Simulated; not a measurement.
Crystal: CrBr2.

```
Br Cr
1.0
     3.74467   -1.83106    0.00000
     3.74467    1.83106    0.00000
    -0.72685    0.00000    6.46595
Br Cr
2 1
Cartesian
  2.0956 0.0000 4.9579
  4.6669 0.0000 1.5080
  0.0000 0.0000 0.0000
```

The cell is a database's computed one.

Base run:

- Program: an electronic-structure code
- Functional: PBEsol
- Potentials or basis: built-in PAW
- Cutoff: 420 eV (not typed: the program's choice for these potentials)
- k mesh: 8 × 8 × 4
- Occupations: fermi-dirac, width 0.05 eV
- Spin: no spin polarisation

Its results: band gap on the k mesh none (metal or under the smearing width); pressure -7.3 GPa; largest force 0.975 eV/Å.

The run is repeated on the same cell with these changes: spin from no spin polarisation to collinear spin, random start. What comes out?

Band gap on the k mesh 0.40 eV, indirect (least direct gap 0.61 eV); pressure -2.4 GPa; net moment 4.00 μB per cell; site moments Br -0.02; Cr +3.50 μB; largest force 0.395 eV/Å.

Caveats: this functional lacks dispersion, which binds the layers, so the pressure and a relaxed spacing across them are unreliable; the PAW data sets come from PBE, with cores solved anew for the run's functional, which leaves a small shift of forces and pressure; semilocal functionals often make such compounds metallic where correlation or magnetic order opens a gap, which also shifts bond lengths (some runs).

A k mesh can miss the band edges.

Run times: of two timed runs behind this (PBEsol single point; inputs of 3 atoms), the shorter needed 3.5 s of wall time and the longer 9.9 s, on 2 threads of Arm Neoverse V2. Launch command: `dft run input.yaml --threads 2 --pin off --max-ram 5632MiB --backend cpu --events-out ev --progress --plain --runs-dir out`. The hosts were shared with other jobs. The program was a development build.
